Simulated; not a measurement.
# LuSi2Rh2 (I4/mmm): a series of runs

The runs below take LuSi2Rh2 through relaxation of cell and atoms, single point, with revPBE, BLYP, PBE.

Everything below comes from runs of the program. Logs are shortened: lines on timing, memory, paths and dates and some standing lists are left out, and cuts for length are marked.

### Step 1. Starting point

The structure is tetragonal, space group I4/mmm (No. 139). The conventional cell has a = 4.005 Å, b = 4.005 Å, c = 9.830 Å, α = 90.00°, β = 90.00°, γ = 90.00°. Lu (site symmetry 4/mmm) is surrounded by 10 Si at 3.14 to 3.56 Å and 8 Rh at 3.17 Å. Rh (site symmetry -4m2) is surrounded by 4 Si at 2.29 Å. Si (site symmetry 4mm) has 4 Rh at 2.29 Å as nearest neighbours.

### Step 2. Relaxation of cell and atoms, revPBE

input.yaml reads:

```yaml
crystal:
  lattice:
    - [-2.0025, 2.0025, 4.915]
    - [2.0025, -2.0025, 4.915]
    - [2.0025, 2.0025, -4.915]
  atoms:
    - { symbol: Lu, position: [0.0, 0.0, 0.0] }
    - { symbol: Rh, position: [0.25, 0.75, 0.5] }
    - { symbol: Rh, position: [0.75, 0.25, 0.5] }
    - { symbol: Si, position: [0.638, 0.638, 0.0] }
    - { symbol: Si, position: [0.362, 0.362, 0.0] }
hamiltonian:
  xc: revpbe
  pseudopotentials: { kind: paw }
kpoints:
  mp_grid: { grid: [9, 9, 9] }
scf:
  occupations: { method: fermi_dirac, width: 0.05 }
output:
  forces: true
  stress: true
relax:
  f_tol: 0.01
  max_steps: 40
  cell: { stress_tol: 0.05 }
```

Potentials or basis: built-in PAW.

Started as:

```
> dft run input.yaml --threads 2 --pin off --max-ram 5632MiB --backend cpu --events-out ev --progress --plain --runs-dir out
```

The program printed:

```text
Warning: RAYON_NUM_THREADS=2 ignored (pool sized by the plan → 2); use --threads N
basis.fft_grid_basis auto: the FFT boxes are laid along the combinations [[1, 0, 1], [0, 1, 1], [0, 0, 1]] of the cell's own vectors, 4.005, 4.005 and 5.672 Å long. The dense box has 27×27×40 points. Along the cell's own vectors, as sized, it would have 40×40×40, 2.19 times as many. Of the 16 symmetry operations that the crystal satisfies within crystal.symmetry.tolerance (time reversal apart; of a slab, those that keep its plane) the dense box along the cell's own vectors carries 16, and the one as laid loses 12 of those. basis.fft_grid_basis: typed keeps the cell's own vectors: state it where this run's energies or levels are differenced outside the engine with another run's, or held beside a run that keeps those vectors.
Engine: dft, x86_64-unknown-linux-gnu
Pseudopotentials: kind: paw
Pseudopotential: Lu, paw, valence charge 25, recommended cutoff 420 eV (normal), Lu.paw
Pseudopotential: Rh, paw, valence charge 17, recommended cutoff 420 eV (normal), Rh.paw
Pseudopotential: Si, paw, valence charge 4, recommended cutoff 420 eV (normal), Si.paw
Functional definition: revPBE
  parameter kappa = 1.245
  parameter beta = 0.06672455060314922
  exchange = pbe_x(kappa = kappa, mu = beta*pi^2/3)
  correlation = pbe_c(beta = beta)
Crystal: 5 atoms, lattice volume = 78.837 Å³
Basis set: ecut = 420 eV, 1533 PW (Γ), FFT grids on a1+a3, a2+a3, a3, exchange–correlation on 54×54×80 points (8 copies of the dense FFT grid, shifted against one another)
Bands: 41, of which v1, the nominal top of the filled ones, is band 34 counted from 1 (33 counted from 0)
Symmetry: 16 space group operations
Space group: I4/mmm (ITA 139), of the structure as read, at distance tolerance 4.3e-5 Å
k-points: 75 of 729
Non-local potential: Lu, projectors of the file, l = 0: 3, l = 1: 2, l = 2: 2, l = 3: 3
Non-local potential: Rh, projectors of the file, l = 0: 3, l = 1: 2, l = 2: 2, l = 3: 1
Non-local potential: Si, projectors of the file, l = 0: 2, l = 1: 2, l = 2: 2
PAW form: soft (Blöchl's): semilocal exchange-correlation on the pseudo side does not see the compensation charge
PAW frozen core: Lu, regenerated for the run's functional, and the local potential with it (the file was generated under x = pbe(κ = 0.804, μ = 0.2195149727645171), c = pbe(β = 0.06672455060314922))
PAW frozen core: Rh, regenerated for the run's functional, and the local potential with it (the file was generated under x = pbe(κ = 0.804, μ = 0.2195149727645171), c = pbe(β = 0.06672455060314922))
PAW frozen core: Si, regenerated for the run's functional, and the local potential with it (the file was generated under x = pbe(κ = 0.804, μ = 0.2195149727645171), c = pbe(β = 0.06672455060314922))
PAW one-centre angular grid: Lu, 590 points (default); XC on 64 Gauss nodes
PAW one-centre angular grid: Rh, 590 points (default); XC on 64 Gauss nodes
PAW one-centre angular grid: Si, 110 points (default); XC on 64 Gauss nodes
Initial density: superposition of atomic densities (neutral atoms: chi_scale 0, normalization atom), corrected by the library's trained network
Initial wavefunctions: pseudopotential atomic-orbital guess
Functional: x = revpbe(κ = 1.245, μ = 0.2195149727645171), c = pbe(β = 0.06672455060314922)
SCF iter   1: F=—  HF=-28838.255203 eV  |F-HF|=—  |Δ(HF+E_count)|=         —  Δρ=4.01e-3  dr2=1.29e-2  ethr=1.77e-3  ⟨swp⟩=7.2  Hψ=14888  notcnv=0  defer=6
preconditioner: auto → Kerker (q_TF=auto, 2.655 Å⁻¹)  [metal: Δε(μ)=0.002 eV  Ē_g=10.581 eV  σ=0.050 eV  W_gap=0.01  n_scr=32 (ndim 8)  ℏωp=29.3 eV  f_vac=0.000  D(μ)=1.97/eV (n_scr^D=10)]
SCF iter   2: F=—  HF=-28838.250324 eV  |F-HF|=—  |Δ(HF+E_count)|=   4.88e-3  Δρ=2.18e-3  dr2=5.90e-3  ethr=1.92e-5  ⟨swp⟩=2.6  Hψ=7050  notcnv=0  defer=61
SCF iter   3: F=—  HF=-28838.249236 eV  |F-HF|=—  |Δ(HF+E_count)|=   1.09e-3  Δρ=7.54e-4  dr2=6.63e-4  ethr=8.81e-6  ⟨swp⟩=2.1  Hψ=4670  notcnv=0  defer=61
SCF iter   4: F=—  HF=-28838.248916 eV  |F-HF|=—  |Δ(HF+E_count)|=   3.21e-4  Δρ=5.24e-4  dr2=2.58e-4  ethr=9.90e-7  ⟨swp⟩=3.0  Hψ=6510  notcnv=0  defer=61
SCF iter   5: F=—  HF=-28838.248803 eV  |F-HF|=—  |Δ(HF+E_count)|=   1.12e-4  Δρ=1.77e-4  dr2=5.82e-5  ethr=3.85e-7  ⟨swp⟩=2.1  Hψ=4970  notcnv=0  defer=61
SCF iter   6: F=—  HF=-28838.248782 eV  |F-HF|=—  |Δ(HF+E_count)|=   2.11e-5  Δρ=7.13e-5  dr2=5.03e-6  ethr=8.68e-8  ⟨swp⟩=2.0  Hψ=5151  notcnv=0  defer=61
SCF iter   7: F=—  HF=-28838.248782 eV  |F-HF|=—  |Δ(HF+E_count)|=   5.98e-7  Δρ=2.03e-5  dr2=2.20e-7  ethr=7.51e-9  ⟨swp⟩=2.0  Hψ=5416  notcnv=0  defer=62
SCF iter   8: F=-28838.248782 eV  HF=-28838.248782 eV  |F-HF|=3.66e-8  |Δ(HF+E_count)|=   2.03e-8  Δρ=4.77e-6  dr2=1.94e-8  ethr=1.49e-10  ⟨swp⟩=6.2  Hψ=15853  notcnv=0
SCF 1 converged in 8 iterations: F = -28838.248782 eV  dr2 = 1.94e-8
relax step   1: F+E_penalty+E_count = -28838.24878166 eV  Δ(F+E_penalty+E_count) = +0.000e0 eV  max|allowed force component| = 3.524e0 eV/Å  Δτ_max = 0.0000 Å  P = +14.303 GPa  Ω = 78.837 Å³  (8 SCF iters, dr2 threshold 1.00e-7 eV, accepted)
Crystal: 5 atoms, lattice volume = 80.692 Å³
Basis set: ecut = 420 eV, 1621 PW (Γ), FFT grids on a1+a3, a2+a3, a3, exchange–correlation on 54×54×80 points (8 copies of the dense FFT grid, shifted against one another)
Initial density: handed on by an earlier stage of this run
Initial wavefunctions: those handed on with the density
iter 1 solved again at ethr=5.75e-5 eV; its pass at ethr=3.10e-3 eV (dr2=3.85e-2 eV) is discarded
SCF iter   1: F=—  HF=-28838.970329 eV  |F-HF|=—  |Δ(HF+E_count)|=         —  Δρ=7.86e-3  dr2=3.93e-2  ethr=5.75e-5  ⟨swp⟩=2.5  Hψ=20340  notcnv=0
preconditioner: auto → Kerker (q_TF=auto, 2.645 Å⁻¹)  [metal: Δε(μ)=0.017 eV  Ē_g=10.285 eV  σ=0.050 eV  W_gap=0.08  n_scr=32 (ndim 8)  ℏωp=28.9 eV  f_vac=0.000  D(μ)=1.86/eV (n_scr^D=10)]
[... 9 lines left out ...]
Crystal: 5 atoms, lattice volume = 81.260 Å³
iter 1 solved again at ethr=6.86e-6 eV; its pass at ethr=3.10e-3 eV (dr2=4.60e-3 eV) is discarded
SCF iter   1: F=—  HF=-28838.989320 eV  |F-HF|=—  |Δ(HF+E_count)|=         —  Δρ=2.29e-3  dr2=4.68e-3  ethr=6.86e-6  ⟨swp⟩=2.9  Hψ=20288  notcnv=0
preconditioner: auto → Kerker (q_TF=auto, 2.642 Å⁻¹)  [metal: Δε(μ)=0.030 eV  Ē_g=10.237 eV  σ=0.050 eV  W_gap=0.15  n_scr=32 (ndim 8)  ℏωp=28.8 eV  f_vac=0.000  D(μ)=1.90/eV (n_scr^D=10)]
SCF iter   2: F=—  HF=-28838.988341 eV  |F-HF|=—  |Δ(HF+E_count)|=   9.79e-4  Δρ=1.37e-3  dr2=1.95e-3  ethr=6.86e-6  ⟨swp⟩=1.1  Hψ=3081  notcnv=0
[... 15 lines left out ...]
SCF iter   6: F=-28838.988654 eV  HF=-28838.988655 eV  |F-HF|=1.71e-7  |Δ(HF+E_count)|=   6.30e-7  Δρ=1.59e-5  dr2=2.25e-7  ethr=7.46e-10  ⟨swp⟩=5.7  Hψ=19149  notcnv=0
SCF 4 converged in 6 iterations: F = -28838.988654 eV  dr2 = 2.25e-7
relax step   4: F+E_penalty+E_count = -28838.98865446 eV  Δ(F+E_penalty+E_count) = -8.221e-4 eV  max|allowed force component| = 3.942e-2 eV/Å  Δτ_max = 0.0025 Å  P = +0.485 GPa  Ω = 81.404 Å³  energy of the carried Pulay correction = -1.465e-3 eV  (6 SCF iters, dr2 threshold 5.00e-7 eV, accepted)
Crystal: 5 atoms, lattice volume = 81.674 Å³
iter 1 solved again at ethr=2.42e-6 eV; its pass at ethr=3.10e-3 eV (dr2=1.62e-3 eV) is discarded
SCF iter   1: F=—  HF=-28838.989389 eV  |F-HF|=—  |Δ(HF+E_count)|=         —  Δρ=9.62e-4  dr2=1.76e-3  ethr=2.42e-6  ⟨swp⟩=3.4  Hψ=16891  notcnv=0
preconditioner: auto → Kerker (q_TF=auto, 2.640 Å⁻¹)  [metal: Δε(μ)=0.041 eV  Ē_g=10.229 eV  σ=0.050 eV  W_gap=0.19  n_scr=32 (ndim 8)  ℏωp=28.8 eV  f_vac=0.000  D(μ)=1.93/eV (n_scr^D=10)]
SCF iter   2: F=—  HF=-28838.989207 eV  |F-HF|=—  |Δ(HF+E_count)|=   1.83e-4  Δρ=4.96e-4  dr2=5.91e-4  ethr=2.42e-6  ⟨swp⟩=1.0  Hψ=3076  notcnv=0
SCF iter   3: F=—  HF=-28838.989141 eV  |F-HF|=—  |Δ(HF+E_count)|=   6.55e-5  Δρ=1.83e-4  dr2=2.88e-5  ethr=8.83e-7  ⟨swp⟩=2.3  Hψ=4742  notcnv=0
SCF iter   4: F=—  HF=-28838.989149 eV  |F-HF|=—  |Δ(HF+E_count)|=   8.45e-6  Δρ=1.47e-4  dr2=1.45e-5  ethr=4.30e-8  ⟨swp⟩=3.0  Hψ=7015  notcnv=0
SCF iter   5: F=—  HF=-28838.989130 eV  |F-HF|=—  |Δ(HF+E_count)|=   1.94e-5  Δρ=8.95e-5  dr2=1.02e-5  ethr=2.17e-8  ⟨swp⟩=3.0  Hψ=6164  notcnv=0
SCF iter   6: F=-28838.989128 eV  HF=-28838.989129 eV  |F-HF|=3.56e-7  |Δ(HF+E_count)|=   1.37e-6  Δρ=2.08e-5  dr2=4.29e-7  ethr=7.46e-10  ⟨swp⟩=5.9  Hψ=18903  notcnv=0
SCF 5 converged in 6 iterations: F = -28838.989128 eV  dr2 = 4.29e-7
relax step   5: F+E_penalty+E_count = -28838.98912839 eV  Δ(F+E_penalty+E_count) = -4.739e-4 eV  max|allowed force component| = 3.897e-3 eV/Å  Δτ_max = 0.0021 Å  P = +0.009 GPa  Ω = 81.674 Å³  energy of the carried Pulay correction = -1.617e-3 eV  (6 SCF iters, dr2 threshold 5.00e-7 eV, accepted)
Basis set: ecut = 420 eV, 1621 PW (Γ), FFT grids on a1+a3, a2+a3, a3, exchange–correlation on 60×60×80 points (8 copies of the dense FFT grid, shifted against one another)
Initial wavefunctions: pseudopotential atomic-orbital guess (no wavefunctions were taken with the density)
iter 1 solved again at ethr=1.42e-7 eV; its pass at ethr=3.10e-3 eV (dr2=9.53e-5 eV) is discarded
SCF iter   1: F=—  HF=-28838.990165 eV  |F-HF|=—  |Δ(HF+E_count)|=         —  Δρ=3.78e-4  dr2=3.85e-6  ethr=1.42e-7  ⟨swp⟩=4.7  Hψ=26720  notcnv=0
preconditioner: auto → Kerker (q_TF=auto, 2.640 Å⁻¹)  [metal: Δε(μ)=0.042 eV  Ē_g=10.229 eV  σ=0.050 eV  W_gap=0.20  n_scr=32 (ndim 8)  ℏωp=28.8 eV  f_vac=0.000  D(μ)=1.92/eV (n_scr^D=10)]
SCF iter   2: F=—  HF=-28838.990498 eV  |F-HF|=—  |Δ(HF+E_count)|=   3.33e-4  Δρ=1.93e-4  dr2=1.11e-6  ethr=5.74e-9  ⟨swp⟩=2.3  Hψ=5726  notcnv=0
SCF iter   3: F=—  HF=-28838.990593 eV  |F-HF|=—  |Δ(HF+E_count)|=   9.51e-5  Δρ=8.47e-5  dr2=1.80e-7  ethr=1.66e-9  ⟨swp⟩=2.2  Hψ=5568  notcnv=0
SCF iter   4: F=—  HF=-28838.990615 eV  |F-HF|=—  |Δ(HF+E_count)|=   2.28e-5  Δρ=9.14e-6  dr2=1.95e-8  ethr=2.68e-10  ⟨swp⟩=2.5  Hψ=5905  notcnv=0
SCF iter   5: F=—  HF=-28838.990616 eV  |F-HF|=—  |Δ(HF+E_count)|=   1.94e-7  Δρ=1.36e-6  dr2=2.50e-9  ethr=2.90e-11  ⟨swp⟩=2.4  Hψ=5541  notcnv=0
SCF iter   6: F=—  HF=-28838.990616 eV  |F-HF|=—  |Δ(HF+E_count)|=  4.44e-10  Δρ=7.31e-7  dr2=7.13e-10  ethr=3.74e-12  ⟨swp⟩=2.3  Hψ=5520  notcnv=0
SCF iter   7: F=—  HF=-28838.990616 eV  |F-HF|=—  |Δ(HF+E_count)|=  7.28e-12  Δρ=2.02e-7  dr2=5.97e-11  ethr=1.06e-12  ⟨swp⟩=2.1  Hψ=4855  notcnv=0
SCF iter   8: F=-28838.990616 eV  HF=-28838.990616 eV  |F-HF|=0.00e0  |Δ(HF+E_count)|=  7.28e-12  Δρ=1.05e-7  dr2=1.37e-11  ethr=1.00e-12  ⟨swp⟩=6.0  Hψ=15401  notcnv=0
SCF 6 converged in 8 iterations: F = -28838.990616 eV  dr2 = 1.37e-11
relax step   6: F+E_penalty+E_count = -28838.99061558 eV  Δ(F+E_penalty+E_count) = -1.487e-3 eV  max|allowed force component| = 4.361e-3 eV/Å  Δτ_max = 0.0000 Å  P = +0.004 GPa  Ω = 81.674 Å³  stress off target by 4.85e-2 GPa  SCF on the basis re-selected at this cell (its energy is not comparable with the rows above)  (8 SCF iters)
basis re-selected at this cell: Δ(F+E_penalty+E_count) = -1.487e-3 eV, ΔP = -0.004 GPa vs the last step (what re-selecting the basis moved, of the pressure what is left beyond the Pulay correction that the steps carried, after the strain that the cell walked since its last selection, with what the two solves' SCF thresholds leave and, on support functions, any second-order correction that the steps lacked; it is no measure of the basis error at this ecutwfc). The dense FFT grid was sized anew with the basis: this SCF ran on 30×30×40 points, the steps before it on 27×27×40, so part of this shift can come from that change (see relax.cell in the input reference). This SCF's stress stands 4.85e-2 GPa from its target on what of the cell is left free (relax.cell.stress_tol is 5.00e-2 GPa) and its largest allowed force component is 4.36e-3 eV/Å (relax.f_tol is 1.00e-2 eV/Å): within both
SCF converged after 8 iterations
Free energy (F): -28838.990616 eV
Harris-Foulkes:  -28838.990616 eV  (|F-HF|=0.00e0)
Internal energy: -28838.974580 eV  (E = F + TS)
E sigma→0 (E₀):  -28838.982598 eV
Entropy (-TS):   -0.016035 eV (-3.207 meV/atom)
Fermi energy:    16.254239 eV
--- Per-component energies (eV) ---
  E_band       = -247.780364
  E_kinetic    = 1654.217507
  E_local      = -11139.306139  (includes V_loc(G=0)·N_el)
  E_nonlocal   = 1330.137334
  E_hartree    = 4506.853516
  E_xc         = -777.854329
  E_vxc        = -915.119042  (∫ρ·V_xc dr)
  E_paw        = -15596.156750  (= ΣΔE_a)
  E_vpaw       = -191.418670  (= ΣTr[D̂ρ^β])
  E_aug_tail   = 0.001895  (compensation charges beyond the density's cutoff)
  E_ewald      = -8816.565032
  E_core_change = -0.302582  (= ΣΔE_core)
  E_smearing   = -0.016035  (= −TS)
  E_closure    = -0.000000  (closes the sum)
  Σ components = -28838.990616   (vs F -28838.990616, Δ=0.00e0)
--- Forces (eV/Å), atoms counted from 1 ---
  atom   1  Lu     0.00000000    -0.00000000     0.00000000
  atom   2  Rh    -0.00000000     0.00000000     0.00000000
  atom   3  Rh     0.00000000     0.00000000    -0.00000000
  atom   4  Si    -0.00000000     0.00000000     0.00436102
  atom   5  Si     0.00000000    -0.00000000    -0.00436102
  max |Σ_I F_I| component: 6.94e-18 eV/Å
--- Stress (GPa, compression-positive) ---
        0.030806       0.000000       0.000000
        0.000000       0.030806       0.000000
        0.000000       0.000000      -0.048457
  P = ⅓ Tr σ = 0.0044 GPa (0.044 kbar)
--- Relaxed structure (5 steps of the walk, 5 accepted, 1 SCFs on fresh bases) ---
  F+E_penalty+E_count = -28838.99061558 eV   max|allowed force component| = 4.361e-3 eV/Å   (the final SCF, on the basis selected at the relaxed cell)
  cell:  # Å, volume = 81.6736 Å³
    - [-2.02534910394913, 2.02534910394913, 4.977622883671694]
    - [2.02534910394913, -2.02534910394913, 4.977622883671694]
    - [2.02534910394913, 2.02534910394913, -4.977622883671694]
  atoms:
    - { symbol: Lu, position: [8.823618901204448e-21, 8.823618901204427e-21, -1.4967433088402676e-34] }
    - { symbol: Rh, position: [0.25, 0.7500000000000002, 0.5000000000000001] }
    - { symbol: Rh, position: [0.7500000000000002, 0.25, 0.5000000000000001] }
    - { symbol: Si, position: [0.6205236024773997, 0.6205236024773997, -6.591080474471299e-34] }
    - { symbol: Si, position: [0.3794763975226004, 0.3794763975226004, -4.667554937005895e-34] }
```

Run time: 19 s. Hardware: 2 threads of Intel Xeon 6975P-C (Granite Rapids), shared host; peak memory 0.54 GiB.

Results:

```
Free energy                            : -28838.9906 eV
Relaxed volume                         : 16.33 Å³/atom
Relaxed cell                           : a = 5.743 Å, b = 5.743 Å, c = 5.743 Å, α = 138.70°, β = 138.70°, γ = 59.83°
Space group after relaxing (to 0.05 Å) : I4/mmm (No. 139)
Energy gained by relaxing              : 148.4 meV/atom
Ionic steps                            : 6
Pressure after relaxing                : 0.0 GPa
Largest force after relaxing           : 0.004 eV/Å
```

Forces on the atoms (eV/Å):
```
Lu   0.000  0.000  0.000
Rh   0.000  0.000  0.000
Rh   0.000  0.000  0.000
Si   0.000  0.000  0.004
Si   0.000  0.000 -0.004
```

Step by step:
```csv
step,energy change (eV),largest force (eV/Å),volume (Å³)
1,0.0000,3.5243,78.84
2,-0.7124,0.6719,80.69
3,-0.7391,0.0862,81.26
4,-0.7399,0.0394,81.40
5,-0.7403,0.0039,81.67
6,-0.7418,0.0044,81.67
```

Final structure:
```cif
data_structure
_symmetry_space_group_name_H-M 'P 1'
_symmetry_Int_Tables_number 1
_cell_length_a 5.7429
_cell_length_b 5.7429
_cell_length_c 5.7429
_cell_angle_alpha 138.699
_cell_angle_beta 138.699
_cell_angle_gamma 59.835
_cell_volume 81.67
loop_
_atom_site_label
_atom_site_type_symbol
_atom_site_fract_x
_atom_site_fract_y
_atom_site_fract_z
_atom_site_occupancy
Lu1 Lu 0.00000 0.00000 0.00000 1
Rh1 Rh 0.25000 0.75000 0.50000 1
Rh2 Rh 0.75000 0.25000 0.50000 1
Si1 Si 0.62052 0.62052 0.00000 1
Si2 Si 0.37948 0.37948 0.00000 1
```

Caveat: the plane-wave basis is chosen anew once the cell has moved, so the energies of steps on either side of that aren't comparable; the PAW data sets come from PBE, with cores solved anew for the run's functional, which leaves a small shift of forces and pressure. The run has no spin-orbit coupling, so splittings on Lu are missing.

### Step 3. Relaxation of cell and atoms, BLYP

input.yaml: that of step 2 with these lines changed.

```diff
@@ -12,3 +12,3 @@
 hamiltonian:
-  xc: revpbe
+  xc: blyp
   pseudopotentials: { kind: paw }
```

Potentials or basis: built-in PAW.

Started as:

```
> dft run input.yaml --threads 2 --pin off --max-ram 5632MiB --backend cpu --events-out ev --progress --plain --runs-dir out
```

Wall time 26 s (2 threads of Intel Xeon 6975P-C (Granite Rapids), shared host); peak memory 0.54 GiB.

The run converged. Its results:

| Property | Result |
| --- | --- |
| Free energy | -28873.6886 eV |
| Relaxed volume | 16.79 Å³/atom |
| Relaxed cell | a = 5.771 Å, b = 5.771 Å, c = 5.771 Å, α = 138.36°, β = 138.36°, γ = 60.36° |
| Space group after relaxing (to 0.05 Å) | I4/mmm (No. 139) |
| Energy gained by relaxing | 175.4 meV/atom |
| Ionic steps | 6 |
| Pressure after relaxing | 0.0 GPa |
| Largest force after relaxing | 0.003 eV/Å |

Forces on the atoms (eV/Å):
```
Lu   0.000  0.000  0.000
Rh   0.000  0.000  0.000
Rh   0.000  0.000  0.000
Si   0.000  0.000  0.003
Si   0.000  0.000 -0.003
```

The path:
```
step  energy change (eV)  largest force (eV/Å)  volume (Å³)
   1              0.0000                3.5296        78.84
   2             -0.8043                1.0314        83.94
   3             -0.8719                0.1996        84.00
   4             -0.8746                0.0073        83.99
   5             -0.8746                0.0027        83.96
   6             -0.8771                0.0032        83.96
```

Final structure:
```cif
data_structure
_symmetry_space_group_name_H-M 'P 1'
_symmetry_Int_Tables_number 1
_cell_length_a 5.7709
_cell_length_b 5.7709
_cell_length_c 5.7709
_cell_angle_alpha 138.358
_cell_angle_beta 138.358
_cell_angle_gamma 60.355
_cell_volume 83.96
loop_
_atom_site_label
_atom_site_type_symbol
_atom_site_fract_x
_atom_site_fract_y
_atom_site_fract_z
_atom_site_occupancy
Lu1 Lu 0.00000 0.00000 0.00000 1
Rh1 Rh 0.25000 0.75000 0.50000 1
Rh2 Rh 0.75000 0.25000 0.50000 1
Si1 Si 0.62079 0.62079 0.00000 1
Si2 Si 0.37921 0.37921 0.00000 1
```

Caveat: the plane-wave basis is chosen anew once the cell has moved, so the energies of steps on either side of that aren't comparable; the PAW data sets come from PBE, with cores solved anew for the run's functional, which leaves a small shift of forces and pressure. Spin-orbit coupling is left out, which matters for the levels of Lu.

### Step 4. Single point, PBE

input.yaml: that of step 3 with these lines changed.

```diff
@@ -12,3 +12,3 @@
 hamiltonian:
-  xc: blyp
+  xc: pbe
   pseudopotentials: { kind: paw }
@@ -17,3 +17,3 @@
 scf:
-  occupations: { method: fermi_dirac, width: 0.05 }
+  occupations: { method: gaussian, width: 0.012 }
 output:
@@ -21,5 +21,6 @@
   stress: true
-relax:
-  f_tol: 0.01
-  max_steps: 40
-  cell: { stress_tol: 0.05 }
+  eigenvalues: true
+  write_density: true
+  write_potential: true
+  elf: true
+  volumetric_format: npy
```

Started as:

```
> dft run input.yaml --threads 2 --pin off --max-ram 5632MiB --backend cpu --events-out ev --progress --plain --runs-dir out
```

It took 5.4 s on 2 threads of Intel Xeon 6975P-C (Granite Rapids), shared host; peak memory 0.53 GiB.

Results (log left out):

```
Free energy            : -28814.5145 eV
Pressure               : 11.9 GPa
Largest force          : 3.415 eV/Å
Band gap on the k mesh : none (metal or under the smearing width)
```

Forces in eV/Å, atoms in the order of the input:
```
Lu   0.000  0.000  0.000
Rh   0.000  0.000  0.000
Rh   0.000  0.000  0.000
Si   0.000  0.000 -3.415
Si   0.000  0.000  3.415
```

Stress tensor (GPa, compression positive):
```
13.34  0.00  0.00
 0.00 13.34  0.00
 0.00  0.00  9.04
```

Levels at points of the mesh, in eV from the Fermi level:
```tsv
k point	band 31	band 32	band 33	band 34	band 35	band 36	band 37	band 38
(0.00, 0.00, 0.00)	-1.58	-1.27	-1.27	-0.51	-0.35	2.93	2.93	3.15
```

Caveat: forces of over 1 eV/Å show positions far from the minimum, so gaps and moduli don't describe the material at rest.

(Continued in part 2 of 2.)
